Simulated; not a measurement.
# FeSi2, one structure, two calculations

Cell: a structure deposited in the COD whose atoms were relaxed with PBE, the cell held.

```yaml
crystal:
  lattice:
    - [2.68400, 0.00000, 0.00000]
    - [0.00000, 2.68400, 0.00000]
    - [0.00000, 0.00000, 5.12800]
  atoms:
    - { symbol: Fe, position: [0.00000, 0.00000, 0.00000] }
    - { symbol: Si, position: [0.50000, 0.50000, 0.27293] }
    - { symbol: Si, position: [0.50000, 0.50000, 0.72707] }
```

Atoms are numbered from 1 in the order listed; like atoms form one site, named after its first atom.

First run. Computed with an electronic-structure code: DFT, PBE, plane waves and PAW, scalar-relativistic, collinear spin, 420 eV cutoff, Γ-centred 17×17×9 k-points, Fermi–Dirac smearing 0.05 eV. Start moments as typed (μB): 3 on each Fe, none on the rest.

```
site  atom  V_zz (10²¹ V/m²)     η  m (μB)
  Fe     1             -4.11  0.00    0.00
  Si     2             -2.88  0.00    0.00
```

Second run. The same atoms and settings, except that the functional is r2SCAN and the cutoff is 500 eV.

(1) What does the second run give?

## Answers

(1) 

```csv
site,atom,V_zz,η,change of V_zz,m (μB)
Fe,1,-5.00,0.00,-0.89,0.16
Si,2,-2.97,0.00,-0.09,-0.01
```

The largest change of V_zz is on Fe, from -4.11 to -5.00. In per cent, |V_zz| changes by +22 on Fe, +3 on Si (all sites that start above 2). The absolute magnetisation of the cell goes from 0.0 to 0.2 μB. Isomer shifts (Fe against α-Fe, from the density at the nucleus and a line fitted to measured compounds for each functional; the lines scatter by about 0.1 mm/s, so smaller changes between functionals mean little): Fe 0.23 → 0.20 mm/s.

With no gap above 0.1 eV, as in a metal, the gradients converge slowly in k; expect changes of a tenth or more on a denser mesh. With these PAW files V_zz is typically within 2 to 3 % of all-electron values, but misses above 10 % occur on Fe.
For the first run: The start moments die out, and the run ends without spin.
For the second run: The largest force is 0.3 eV/Å, so the atoms aren't at the calculated equilibrium and relaxing them would move these values. The program didn't check the stability of this electronic state in full, so a lower one may lie near. The run lost most of its start moments on Fe; a state with other moments may lie lower. The magnetic order is the one that the run reached from its start moments, not necessarily the measured one (the real compound may not order at all).

Of two timed runs behind this (inputs of 3 atoms), the shorter needed 14 s of wall time and the longer 17 s, on 4 threads of Intel Xeon 6975P-C (Granite Rapids). Launch command: `dft run input.yaml --threads 4 --pin off --max-ram 10240MiB --backend cpu --events-out ev --progress --plain --runs-dir out`. The hosts were shared with other jobs. The program was a development build.
